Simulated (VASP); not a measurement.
Runs of VASP 6.6.1 on Na2Te. Symmetry: Fm-3m, No. 225, cubic system. The conventional cell has a = 7.172 Å, b = 7.172 Å, c = 7.172 Å, α = 90.00°, β = 90.00°, γ = 90.00°. Na (site symmetry -43m) has 4 Te at 3.11 Å as nearest neighbours. Te (site symmetry m-3m) is surrounded by 8 Na at 3.11 Å. The cell comes from a database or a generator and needn't be the stable form of this composition.

```tsv
task	cell	k mesh	cutoff (eV)	gap on the mesh (eV)	pressure (GPa)	relaxed volume (Å³/atom)
single point	Fm-3m, 30.75 Å³/atom	8 × 8 × 8	520	2.20	0.1	-
single point	Fm-3m, 30.75 Å³/atom	6 × 6 × 6	520	2.20	0.1	-
relaxation of cell and atoms	relaxed	8 × 8 × 8	600	2.20	0.0	30.80
relaxation of cell and atoms	relaxed	6 × 6 × 6	600	2.20	0.0	(a)
```

Alike in all rows: level PBE+D3(BJ); potentials or basis VASP PAW PBE potentials, release 64 (Na_pv, Te); no spin polarisation; smearing gaussian 0.02 eV.

Problem. Estimate the missing entries.

Solution. (a) 30.78.

Caveats: spin-orbit coupling is left out, which moves the levels of the heavy elements.

A k mesh can miss the band edges, and the runs leave out spin-orbit coupling on Te.

Wall-clock times with 3 atoms in the input: PBE+D3(BJ) single point (2 runs), 29 to 45 s each; PBE+D3(BJ) cell relaxation (2 runs), 62 to 66 s each. They ran on one MPI rank of Intel Xeon Platinum 8259CL (Skylake/Cascade Lake). Each time covers all that its run computed. The hosts were shared with other jobs, which can slow a run.
